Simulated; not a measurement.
Crystal: CuO.

```
CELL_PARAMETERS angstrom
4.16094 0.00000 0.00000
0.00000 4.16094 0.00000
0.00000 0.00000 3.88764
ATOMIC_POSITIONS crystal
Cu 0.97755 0.98817 0.96033
Cu 0.03967 0.52611 0.51817
Cu 0.48116 0.99342 0.50592
O 0.01104 0.50282 0.97548
O 0.46136 0.98875 0.98674
O 0.02922 0.00073 0.55336
```

The cell comes from a database or a generator and needn't be the stable form of this composition.

```yaml
Program: an electronic-structure code
Task: relaxation of cell and atoms
Functional: PBEsol
Potentials_or_basis: built-in PAW
Cutoff: "420 eV (not typed: the program's choice for these potentials)"
k_mesh: 7 × 7 × 7
Occupations: fermi-dirac, width 0.05 eV
Spin: no spin polarisation
Hubbard_terms: Cu d U = 5.3 eV
```

At the start: volume 11.22 Å³/atom.

Question: Where does the relaxation end?

Answer: It ends after 9 steps and the volume is 10.95 Å³/atom (-2.4 %); space group P4/mmm (No. 123, to 0.05 Å).

Step by step:
```
step  energy change (eV)  largest force (eV/Å)  volume (Å³)
   1              0.0000                9.7986        67.31
   2             -1.0407                5.7743        66.65
   3             -1.9619                0.1452        65.94
   4             -1.9707                0.0053        66.04
   5             -1.9725                0.0015        65.74
   6             -1.9723                0.0002        65.79
   7             -1.9663                0.0002        65.79
   8             -1.9667                0.0003        65.72
   9             -1.9663                0.0003        65.72
```

Final structure:
```
Cu O
1.0
     4.10594    0.00000   -0.00007
     0.00000    4.10593   -0.00003
    -0.00007   -0.00003    3.89842
Cu O
3 3
Direct
  0.00002 0.00001 0.00000
  0.99997 0.50000 0.50000
  0.50000 0.99999 0.50000
  0.00001 0.50000 0.00000
  0.50001 0.00000 0.00000
  0.00000 0.00000 0.50000
```

Caveat: the electronic state changed during the relaxation; the plane-wave basis is chosen anew once the cell has moved, so the energies of steps on either side of that aren't comparable; the pressure holds a Pulay correction of +0.7 GPa for the finite cutoff; an odd number of electrons without spin polarisation forces a metal; a magnetic or distorted state may lie lower; the run has no spin polarisation; U without spin polarisation on a metal has little footing; the PAW data sets come from PBE, with cores solved anew for the run's functional, which leaves a small shift of forces and pressure.

The PBEsol+U cell relaxation behind this (6 atoms in its input) took 7 min (wall time) on 2 threads of Arm Neoverse V1, with a peak memory of 0.84 GiB. Launch command: `dft run input.yaml --threads 2 --pin off --max-ram 5632MiB --backend cpu --events-out ev --progress --plain --runs-dir out`. The host was shared, so the time is rough. The program was a development build.
